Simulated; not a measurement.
# NbCl4: a short molecular-dynamics run

A trajectory of NbCl4, a database structure with 10 atoms that was not relaxed first: 30 steps of 2 fs at constant energy, with velocities drawn for 100 K.

Program: an electronic-structure code. Level of theory: DFT PBE, plane waves, PAW, scalar-relativistic, no spin polarisation. These are calculated values, not measurements.

## (1) The structure to begin with

The cell holds 10 atoms (Cl8Nb2): a = 6.782 Å, b = 6.785 Å, c = 6.958 Å, α = 107.87°, β = 60.83°, γ = 119.99°.

As a file:

```
CELL_PARAMETERS angstrom
0.00000 6.78223 0.00000
3.89827 -3.39111 4.39709
4.19308 3.39111 -4.39709
ATOMIC_POSITIONS crystal
Cl 0.66734 0.19182 0.85714
Cl 0.33266 0.80818 0.14286
Cl 0.26673 0.74410 0.69806
Cl 0.22069 0.25590 0.30194
Cl 0.73327 0.25590 0.30194
Cl 0.77931 0.74410 0.69806
Cl 0.21320 0.24133 0.81493
Cl 0.78680 0.75867 0.18507
Nb 0.22198 0.00000 0.00000
Nb 0.77802 0.00000 0.00000
```

## (2) Dynamics

input.yaml

```yaml
crystal:
  lattice:
    - [0.0, 6.782227, -3.9e-07]
    - [3.898274, -3.39111325, 4.39708619]
    - [4.193082, 3.39111325, -4.39708619]
  atoms:
    - { symbol: Cl, position: [0.66734, 0.19182, 0.85714] }
    - { symbol: Cl, position: [0.33266, 0.80818, 0.14286] }
    - { symbol: Cl, position: [0.26673, 0.7441, 0.69806] }
    - { symbol: Cl, position: [0.22069, 0.2559, 0.30194] }
    - { symbol: Cl, position: [0.73327, 0.2559, 0.30194] }
    - { symbol: Cl, position: [0.77931, 0.7441, 0.69806] }
    - { symbol: Cl, position: [0.2132, 0.24133, 0.81493] }
    - { symbol: Cl, position: [0.7868, 0.75867, 0.18507] }
    - { symbol: Nb, position: [0.22198, 0.0, 0.0] }
    - { symbol: Nb, position: [0.77802, 0.0, 0.0] }
kpoints:
  mp_grid: { grid: [3, 3, 3] }
magnetization:
  spin_polarized: false
scf:
  occupations: { method: gaussian, width: 0.1 }
hamiltonian:
  pseudopotentials: { kind: paw }
  xc: pbe
basis:
  ecutwfc: 420
md:
  timestep: 2.0
  n_steps: 30
  ensemble: nve
  temperature: 100.0
  initial_velocities: maxwell_boltzmann
  seed: 156700
```

Started as:

```bash
> dft run input.yaml --threads 2 --pin off --max-ram 2560MiB --backend cpu --events-out ev --progress --plain --runs-dir out
```

Output:

```text
Warning: md: disabling space-group detection — thermal motion breaks the input geometry's symmetry, so no spatial operation reduces the k-mesh or symmetrises the density; time reversal is kept, so that k and −k are solved as one point where they differ and the mesh holds both, and exact exchange and, on two spinor components, a DFT+U term hold to it where the run has them: on two components no moment then forms, and a state that bears one, which a typed moment (crystal.atoms[].spin; refused beside efield: under a hybrid functional) reaches, can lie lower, under hf by electronvolts; crystal.symmetry.detect: false (a key that needs symmetry detection or time reversal refuses this as the deck is read) with time_reversal: false beside it drops time reversal too
Warning: RAYON_NUM_THREADS=2 ignored (pool sized by the plan → 2); use --threads N
Engine: dft, x86_64-unknown-linux-gnu
Pseudopotentials: kind: paw
Pseudopotential: Cl, paw, valence charge 7, recommended cutoff 420 eV (normal), Cl.paw
Pseudopotential: Nb, paw, valence charge 13, recommended cutoff 420 eV (normal), Nb.paw
Functional definition: PBE
  parameter kappa = 0.804
  parameter beta = 0.06672455060314922
  exchange = pbe_x(kappa = kappa, mu = beta*pi^2/3)
  correlation = pbe_c(beta = beta)
Crystal: 10 atoms, lattice volume = 241.301 Å³
Basis set: ecut = 420 eV, 4745 PW (Γ), exchange–correlation on 96×96×96 points (8 copies of the dense FFT grid, shifted against one another)
Bands: 51, of which v1, the nominal top of the filled ones, is band 41 counted from 1 (40 counted from 0)
Symmetry: 1 space group operations
k-points: 14 of 27 (time reversal used)
Non-local potential: Cl, projectors of the file, l = 0: 2, l = 1: 2, l = 2: 2
Non-local potential: Nb, projectors of the file, l = 0: 3, l = 1: 2, l = 2: 2, l = 3: 1
PAW form: soft (Blöchl's): semilocal exchange-correlation on the pseudo side does not see the compensation charge
PAW one-centre angular grid: Cl, 110 points (default); XC on 64 Gauss nodes
PAW one-centre angular grid: Nb, 590 points (default); XC on 64 Gauss nodes
Initial density: superposition of atomic densities (neutral atoms: chi_scale 0, normalization atom), corrected by the library's trained network
Initial wavefunctions: pseudopotential atomic-orbital guess
Functional: x = pbe(κ = 0.804, μ = 0.2195149727645171), c = pbe(β = 0.06672455060314922)
SCF iter   1: F=—  HF=-17752.836785 eV  |F-HF|=—  |Δ(HF+E_count)|=         —  Δρ=2.87e-3  dr2=9.99e-3  ethr=1.77e-3  ⟨swp⟩=7.5  Hψ=2927  notcnv=0
preconditioner: auto → Resta (q_TF=auto, 2.279 Å⁻¹)  ε∞=5.2  [insulator: Δε(μ)=0.869 eV  Ē_g=9.426 eV  σ=0.100 eV  W_gap=1.00  n_scr=48 (ndim 8)  ℏωp=19.4 eV  f_vac=0.061  D(μ)=0.00/eV (n_scr^D=0)  ε∞_Penn≈5.2]
SCF iter   2: F=—  HF=-17752.836986 eV  |F-HF|=—  |Δ(HF+E_count)|=   2.01e-4  Δρ=1.60e-3  dr2=2.82e-3  ethr=1.22e-5  ⟨swp⟩=2.1  Hψ=1302  notcnv=0
SCF iter   3: F=—  HF=-17752.838272 eV  |F-HF|=—  |Δ(HF+E_count)|=   1.29e-3  Δρ=2.06e-4  dr2=8.40e-5  ethr=3.44e-6  ⟨swp⟩=2.0  Hψ=1091  notcnv=0
SCF iter   4: F=—  HF=-17752.838331 eV  |F-HF|=—  |Δ(HF+E_count)|=   5.92e-5  Δρ=6.69e-5  dr2=1.21e-5  ethr=1.02e-7  ⟨swp⟩=2.0  Hψ=1056  notcnv=0
SCF iter   5: F=—  HF=-17752.838337 eV  |F-HF|=—  |Δ(HF+E_count)|=   6.21e-6  Δρ=2.63e-5  dr2=4.86e-6  ethr=1.48e-8  ⟨swp⟩=2.0  Hψ=1046  notcnv=0
SCF iter   6: F=—  HF=-17752.838301 eV  |F-HF|=—  |Δ(HF+E_count)|=   3.58e-5  Δρ=1.19e-5  dr2=6.51e-7  ethr=5.92e-9  ⟨swp⟩=2.0  Hψ=950  notcnv=0
SCF iter   7: F=—  HF=-17752.838302 eV  |F-HF|=—  |Δ(HF+E_count)|=   3.31e-7  Δρ=4.17e-6  dr2=9.41e-8  ethr=7.94e-10  ⟨swp⟩=2.0  Hψ=1043  notcnv=0
SCF iter   8: F=—  HF=-17752.838302 eV  |F-HF|=—  |Δ(HF+E_count)|=   7.17e-8  Δρ=5.35e-6  dr2=1.80e-7  ethr=1.15e-10  ⟨swp⟩=2.0  Hψ=1046  notcnv=0
SCF iter   9: F=-17752.838302 eV  HF=-17752.838302 eV  |F-HF|=1.88e-9  |Δ(HF+E_count)|=   1.72e-8  Δρ=7.63e-7  dr2=1.77e-9  ethr=1.22e-11  ⟨swp⟩=3.1  Hψ=2421  notcnv=0
SCF 1 converged in 9 iterations: F = -17752.838302 eV  dr2 = 1.77e-9
md step     0: t =     0.00 fs  T =   100.0 K  F+E_penalty+E_count = -17752.83830177 eV  E_kin = 0.116334 eV  conserved = -17752.72196777 eV  (9 SCF iters)
[... 13 lines left out ...]
md step     1: t =     2.00 fs  T =   113.7 K  F+E_penalty+E_count = -17752.85434851 eV  E_kin = 0.132305 eV  conserved = -17752.72204347 eV  (8 SCF iters)
[... 11 lines left out ...]
md step     2: t =     4.00 fs  T =   137.1 K  F+E_penalty+E_count = -17752.88169747 eV  E_kin = 0.159527 eV  conserved = -17752.72216998 eV  (8 SCF iters)
[... 1 line left out ...]
md step     3: t =     6.00 fs  T =   168.5 K  F+E_penalty+E_count = -17752.91831666 eV  E_kin = 0.195981 eV  conserved = -17752.72233538 eV  (8 SCF iters)
md step     4: t =     8.00 fs  T =   205.5 K  F+E_penalty+E_count = -17752.96154415 eV  E_kin = 0.239020 eV  conserved = -17752.72252442 eV  (8 SCF iters)
md step     5: t =    10.00 fs  T =   245.5 K  F+E_penalty+E_count = -17753.00832637 eV  E_kin = 0.285606 eV  conserved = -17752.72272049 eV  (3 SCF iters)
md step     6: t =    12.00 fs  T =   285.9 K  F+E_penalty+E_count = -17753.05548033 eV  E_kin = 0.332573 eV  conserved = -17752.72290712 eV  (3 SCF iters)
md step     7: t =    14.00 fs  T =   324.0 K  F+E_penalty+E_count = -17753.09995059 eV  E_kin = 0.376881 eV  conserved = -17752.72306986 eV  (2 SCF iters)
md step     8: t =    16.00 fs  T =   357.5 K  F+E_penalty+E_count = -17753.13903504 eV  E_kin = 0.415837 eV  conserved = -17752.72319830 eV  (3 SCF iters)
md step     9: t =    18.00 fs  T =   384.5 K  F+E_penalty+E_count = -17753.17056075 eV  E_kin = 0.447276 eV  conserved = -17752.72328522 eV  (2 SCF iters)
md step    10: t =    20.00 fs  T =   403.7 K  F+E_penalty+E_count = -17753.19299885 eV  E_kin = 0.469671 eV  conserved = -17752.72332736 eV  (8 SCF iters)
md step    11: t =    22.00 fs  T =   414.5 K  F+E_penalty+E_count = -17753.20551555 eV  E_kin = 0.482190 eV  conserved = -17752.72332605 eV  (3 SCF iters)
md step    12: t =    24.00 fs  T =   416.6 K  F+E_penalty+E_count = -17753.20796417 eV  E_kin = 0.484679 eV  conserved = -17752.72328535 eV  (3 SCF iters)
md step    13: t =    26.00 fs  T =   410.6 K  F+E_penalty+E_count = -17753.20082718 eV  E_kin = 0.477615 eV  conserved = -17752.72321170 eV  (3 SCF iters)
md step    14: t =    28.00 fs  T =   397.1 K  F+E_penalty+E_count = -17753.18512100 eV  E_kin = 0.462008 eV  conserved = -17752.72311282 eV  (3 SCF iters)
md step    15: t =    30.00 fs  T =   377.6 K  F+E_penalty+E_count = -17753.16227605 eV  E_kin = 0.439279 eV  conserved = -17752.72299679 eV  (3 SCF iters)
md step    16: t =    32.00 fs  T =   353.4 K  F+E_penalty+E_count = -17753.13400479 eV  E_kin = 0.411132 eV  conserved = -17752.72287245 eV  (2 SCF iters)
md step    17: t =    34.00 fs  T =   326.1 K  F+E_penalty+E_count = -17753.10216818 eV  E_kin = 0.379420 eV  conserved = -17752.72274811 eV  (3 SCF iters)
md step    18: t =    36.00 fs  T =   297.4 K  F+E_penalty+E_count = -17753.06864884 eV  E_kin = 0.346018 eV  conserved = -17752.72263061 eV  (3 SCF iters)
md step    19: t =    38.00 fs  T =   268.8 K  F+E_penalty+E_count = -17753.03523698 eV  E_kin = 0.312711 eV  conserved = -17752.72252587 eV  (3 SCF iters)
md step    20: t =    40.00 fs  T =   241.6 K  F+E_penalty+E_count = -17753.00353364 eV  E_kin = 0.281095 eV  conserved = -17752.72243863 eV  (8 SCF iters)
md step    21: t =    42.00 fs  T =   217.0 K  F+E_penalty+E_count = -17752.97487329 eV  E_kin = 0.252501 eV  conserved = -17752.72237248 eV  (3 SCF iters)
md step    22: t =    44.00 fs  T =   195.9 K  F+E_penalty+E_count = -17752.95026771 eV  E_kin = 0.227938 eV  conserved = -17752.72232956 eV  (3 SCF iters)
md step    23: t =    46.00 fs  T =   178.8 K  F+E_penalty+E_count = -17752.93037145 eV  E_kin = 0.208061 eV  conserved = -17752.72231044 eV  (3 SCF iters)
md step    24: t =    48.00 fs  T =   166.0 K  F+E_penalty+E_count = -17752.91546915 eV  E_kin = 0.193154 eV  conserved = -17752.72231474 eV  (2 SCF iters)
md step    25: t =    50.00 fs  T =   157.4 K  F+E_penalty+E_count = -17752.90548491 eV  E_kin = 0.183144 eV  conserved = -17752.72234051 eV  (3 SCF iters)
md step    26: t =    52.00 fs  T =   152.7 K  F+E_penalty+E_count = -17752.90001296 eV  E_kin = 0.177629 eV  conserved = -17752.72238445 eV  (2 SCF iters)
md step    27: t =    54.00 fs  T =   151.2 K  F+E_penalty+E_count = -17752.89836915 eV  E_kin = 0.175927 eV  conserved = -17752.72244213 eV  (3 SCF iters)
md step    28: t =    56.00 fs  T =   152.3 K  F+E_penalty+E_count = -17752.89966104 eV  E_kin = 0.177153 eV  conserved = -17752.72250813 eV  (2 SCF iters)
md step    29: t =    58.00 fs  T =   155.0 K  F+E_penalty+E_count = -17752.90287443 eV  E_kin = 0.180298 eV  conserved = -17752.72257620 eV  (3 SCF iters)
[... 11 lines left out ...]
md step    30: t =    60.00 fs  T =   158.5 K  F+E_penalty+E_count = -17752.90697156 eV  E_kin = 0.184332 eV  conserved = -17752.72263958 eV  (8 SCF iters)
SCF converged after 8 iterations
Free energy (F): -17752.906972 eV
Harris-Foulkes:  -17752.906972 eV  (|F-HF|=1.75e-9)
Internal energy: -17752.906972 eV  (E = F + TS)
E sigma→0 (E₀):  -17752.906972 eV
Fermi energy:    4.897976 eV
--- Per-component energies (eV) ---
  E_band       = -610.609104
  E_kinetic    = 2067.255185
  E_local      = -5027.674834  (includes V_loc(G=0)·N_el)
  E_nonlocal   = 463.116869
  E_hartree    = 1734.190038
  E_xc         = -1203.581139
  E_vxc        = -1395.929693  (∫ρ·V_xc dr)
  E_paw        = -11418.024592  (= ΣΔE_a)
  E_vpaw       = -185.757399  (= ΣTr[D̂ρ^β])
  E_aug_tail   = 0.000738  (compensation charges beyond the density's cutoff)
  E_ewald      = -4368.189237
  E_smearing   = -0.000000  (= −TS)
  E_closure    = 0.000000  (closes the sum)
  Σ components = -17752.906972   (vs F -17752.906972, Δ=0.00e0)
--- Forces (eV/Å), atoms counted from 1 ---
  atom   1  Cl    -0.02295929    -0.15751381    -1.42744072
  atom   2  Cl     0.10295597     0.07101591     1.18144654
  atom   3  Cl     0.16559514     0.03219468     0.19641361
  atom   4  Cl    -0.31802685     0.20265616     0.23030174
  atom   5  Cl    -0.41043447     0.02425919     0.26426775
  atom   6  Cl     0.00182031    -0.12252035     0.00887858
  atom   7  Cl     0.04890738     0.04624906    -0.52767640
  atom   8  Cl    -0.20030964     0.02230657    -0.01060925
  atom   9  Nb     0.17288913     0.72714423    -0.01678545
  atom  10  Nb     0.45953940    -0.84578891     0.10120913
  max |Σ_I F_I| component: 2.29e-5 eV/Å
--- MD trajectory: 30 steps, t = 0.0 → 60.0 fs ---
  final state: T = 158.5 K   F+E_penalty+E_count = -17752.90697156 eV   E_kin = 0.184332 eV
  conserved energy: peak-to-peak 1.360e-3 eV (1.360e-4 eV/atom) over 60.0 fs
```

Wall time 73 s (2 threads of an x86-64 CPU, shared host); peak memory 0.71 GiB.

## (3) What the atoms did

The trajectory, every 3 steps (energies from step 0); msd is the mean square displacement from the start, the centre of mass held:

```csv
time (fs),T (K),potential energy change (meV/atom),total energy change (meV/atom),msd Cl (Å²),msd Nb (Å²)
0.0,100,0.0,0.00,0.000,0.000
6.0,168,-8.0,-0.04,0.000,0.000
12.0,286,-21.7,-0.09,0.002,0.000
18.0,384,-33.2,-0.13,0.005,0.001
24.0,417,-37.0,-0.13,0.010,0.002
30.0,378,-32.4,-0.10,0.017,0.003
36.0,297,-23.0,-0.07,0.026,0.003
42.0,217,-13.7,-0.04,0.034,0.004
48.0,166,-7.7,-0.03,0.040,0.004
54.0,151,-6.0,-0.05,0.045,0.004
60.0,158,-6.9,-0.07,0.048,0.003
```

time (fs), T (K) and a bar:
```
      0.0        100 
      2.0        114 #
      6.0        168 ######
      8.0        205 ##########
     10.0        246 ##############
     14.0        324 #####################
     16.0        357 ########################
     18.0        384 ###########################
     20.0        404 #############################
     24.0        417 ##############################
     26.0        411 #############################
     28.0        397 ############################
     32.0        353 ########################
     34.0        326 #####################
     36.0        297 ###################
     40.0        242 #############
     42.0        217 ###########
     44.0        196 #########
     46.0        179 #######
     50.0        157 #####
     52.0        153 #####
     54.0        151 #####
     58.0        155 #####
     60.0        158 ######
```

Pair distribution over the second half of the run:

```
r (Å)  g Cl–Nb
 0.68     0.00
 0.84     0.00
 1.00     0.00
 1.16     0.00
 1.32     0.00
 1.48     0.00
 1.64     0.00
 1.80     0.00
 1.96     0.00
 2.12     0.00
 2.28     3.12
 2.44     7.54
 2.60     2.37
```

## (4) Frames from the trajectory

Positions (Å) and forces (eV/Å):

```xyz
10
Lattice="0.000 6.782 0.000 3.898 -3.391 4.397 4.193 3.391 -4.397" Properties=species:S:1:pos:R:3:forces:R:3 pbc="T T T" time_fs=8.0 T=205 dE=-0.1232
Cl    4.336    6.799   -2.903    0.145   -0.176    1.908
Cl    3.748   -0.014    2.904   -0.121    0.183   -1.754
Cl    5.816    1.664    0.180   -0.526   -0.109    0.118
Cl    2.268    1.645   -0.218    0.656   -0.042   -0.023
Cl    2.264    5.110   -0.217    0.712    0.072   -0.078
Cl    5.807    5.123    0.203   -0.348    0.086    0.016
Cl    4.352    3.381   -2.505    0.064    0.108    0.383
Cl    3.749    3.395    2.506   -0.078   -0.032   -0.162
Nb    0.003    1.505    0.008   -0.139   -0.922   -0.078
Nb    0.007    5.287    0.011   -0.365    0.833   -0.330
10
Lattice="0.000 6.782 0.000 3.898 -3.391 4.397 4.193 3.391 -4.397" Properties=species:S:1:pos:R:3:forces:R:3 pbc="T T T" time_fs=16.0 T=357 dE=-0.3007
Cl    4.333    6.812   -2.847    0.109   -0.274    1.223
Cl    3.744   -0.024    2.852   -0.055    0.262   -1.008
Cl    5.795    1.673    0.159   -0.085   -0.150    0.127
Cl    2.283    1.636   -0.234    0.280   -0.025    0.071
Cl    2.276    5.092   -0.232    0.357    0.090   -0.017
Cl    5.781    5.119    0.205    0.176    0.110   -0.056
Cl    4.347    3.373   -2.482    0.063    0.196    0.144
Cl    3.763    3.398    2.486   -0.097   -0.057    0.194
Nb    0.005    1.499    0.015   -0.212   -0.437   -0.161
Nb    0.012    5.303    0.021   -0.535    0.285   -0.516
10
Lattice="0.000 6.782 0.000 3.898 -3.391 4.397 4.193 3.391 -4.397" Properties=species:S:1:pos:R:3:forces:R:3 pbc="T T T" time_fs=22.0 T=414 dE=-0.3672
Cl    4.332    6.819   -2.791    0.077   -0.291    0.598
Cl    3.740   -0.029    2.801   -0.002    0.258   -0.409
Cl    5.778    1.678    0.145    0.259   -0.167    0.133
Cl    2.299    1.629   -0.246   -0.066   -0.007    0.145
Cl    2.290    5.079   -0.244    0.002    0.104    0.048
Cl    5.763    5.117    0.205    0.525    0.119   -0.094
Cl    4.344    3.369   -2.463    0.059    0.239   -0.080
Cl    3.772    3.400    2.473   -0.112   -0.069    0.414
Nb    0.006    1.492    0.020   -0.214   -0.017   -0.215
Nb    0.013    5.316    0.025   -0.528   -0.168   -0.540
10
Lattice="0.000 6.782 0.000 3.898 -3.391 4.397 4.193 3.391 -4.397" Properties=species:S:1:pos:R:3:forces:R:3 pbc="T T T" time_fs=30.0 T=378 dE=-0.3240
Cl    4.331    6.824   -2.708    0.043   -0.274   -0.187
Cl    3.735   -0.032    2.727    0.055    0.214    0.276
Cl    5.760    1.682    0.128    0.624   -0.168    0.147
Cl    2.317    1.619   -0.259   -0.479    0.023    0.230
Cl    2.307    5.064   -0.259   -0.441    0.119    0.140
Cl    5.747    5.116    0.204    0.851    0.114   -0.118
Cl    4.340    3.368   -2.438    0.053    0.260   -0.380
Cl    3.783    3.401    2.463   -0.132   -0.073    0.596
Nb    0.006    1.483    0.026   -0.167    0.459   -0.249
Nb    0.011    5.332    0.029   -0.407   -0.673   -0.455
10
Lattice="0.000 6.782 0.000 3.898 -3.391 4.397 4.193 3.391 -4.397" Properties=species:S:1:pos:R:3:forces:R:3 pbc="T T T" time_fs=38.0 T=269 dE=-0.1969
Cl    4.332    6.824   -2.628    0.019   -0.246   -0.796
Cl    3.731   -0.031    2.658    0.091    0.164    0.762
Cl    5.753    1.683    0.114    0.809   -0.143    0.165
Cl    2.328    1.610   -0.267   -0.737    0.063    0.287
Cl    2.317    5.051   -0.272   -0.733    0.120    0.217
Cl    5.745    5.116    0.201    0.970    0.085   -0.115
Cl    4.338    3.371   -2.421    0.047    0.243   -0.614
Cl    3.791    3.401    2.463   -0.153   -0.063    0.624
Nb    0.004    1.477    0.029   -0.087    0.757   -0.229
Nb    0.007    5.344    0.029   -0.225   -0.979   -0.301
10
Lattice="0.000 6.782 0.000 3.898 -3.391 4.397 4.193 3.391 -4.397" Properties=species:S:1:pos:R:3:forces:R:3 pbc="T T T" time_fs=44.0 T=196 dE=-0.1120
Cl    4.332    6.821   -2.577    0.005   -0.226   -1.112
Cl    3.729   -0.028    2.615    0.104    0.132    0.994
Cl    5.756    1.683    0.105    0.805   -0.107    0.179
Cl    2.327    1.604   -0.271   -0.794    0.099    0.304
Cl    2.317    5.043   -0.279   -0.816    0.109    0.257
Cl    5.755    5.118    0.198    0.902    0.045   -0.096
Cl    4.337    3.376   -2.414    0.044    0.208   -0.708
Cl    3.796    3.400    2.470   -0.169   -0.046    0.540
Nb    0.003    1.476    0.031   -0.017    0.857   -0.183
Nb    0.003    5.349    0.028   -0.065   -1.072   -0.174
10
Lattice="0.000 6.782 0.000 3.898 -3.391 4.397 4.193 3.391 -4.397" Properties=species:S:1:pos:R:3:forces:R:3 pbc="T T T" time_fs=52.0 T=153 dE=-0.0617
Cl    4.333    6.814   -2.525   -0.010   -0.196   -1.358
Cl    3.728   -0.023    2.572    0.109    0.099    1.156
Cl    5.772    1.680    0.096    0.595   -0.042    0.192
Cl    2.315    1.598   -0.271   -0.669    0.153    0.289
Cl    2.304    5.033   -0.285   -0.728    0.075    0.279
Cl    5.781    5.121    0.192    0.579   -0.030   -0.053
Cl    4.336    3.386   -2.416    0.044    0.138   -0.697
Cl    3.799    3.399    2.487   -0.188   -0.015    0.307
Nb    0.001    1.479    0.032    0.082    0.852   -0.098
Nb   -0.002    5.349    0.025    0.185   -1.034   -0.018
10
Lattice="0.000 6.782 0.000 3.898 -3.391 4.397 4.193 3.391 -4.397" Properties=species:S:1:pos:R:3:forces:R:3 pbc="T T T" time_fs=60.0 T=158 dE=-0.0687
Cl    4.334    6.804   -2.497   -0.023   -0.158   -1.427
Cl    3.729   -0.015    2.549    0.103    0.071    1.181
Cl    5.799    1.677    0.090    0.166    0.032    0.196
Cl    2.292    1.594   -0.266   -0.318    0.203    0.230
Cl    2.279    5.025   -0.285   -0.410    0.024    0.264
Cl    5.817    5.123    0.185    0.002   -0.123    0.009
Cl    4.336    3.398   -2.430    0.049    0.046   -0.528
Cl    3.800    3.397    2.509   -0.200    0.022   -0.011
Nb    0.000    1.488    0.033    0.173    0.727   -0.017
Nb   -0.007    5.343    0.023    0.460   -0.846    0.101
```

## (5) Outcome

| quantity | value |
| --- | --- |
| length | 30 steps of 2 fs |
| temperature, first and last step | 100 and 158 K |
| temperature, second half | mean 222 K, from 151 to 378 K |
| potential energy, second half | -14 meV/atom from the start |
| largest change of the total energy | 0.14 meV/atom |
| mean square displacement, second half | Cl 0.035, Nb 0.004 Å² |

The temperature starts at 100 K and averages 222 K in the second half, where it ranges from 151 to 378 K; the start was no minimum (force components up to 2.2 eV/Å), and the potential energy that it sheds (14 meV/atom) turns into motion. The total energy strays from its start by at most 0.14 meV/atom, 0.5 % of the mean kinetic energy, so a step of 2 fs is short enough over this time. No atom gets farther than 0.43 Å from its start, with the drift of the whole removed, against a typical distance of 2.3 Å between sites at the start. 60 fs on 10 atoms is far too short and small for converged averages.
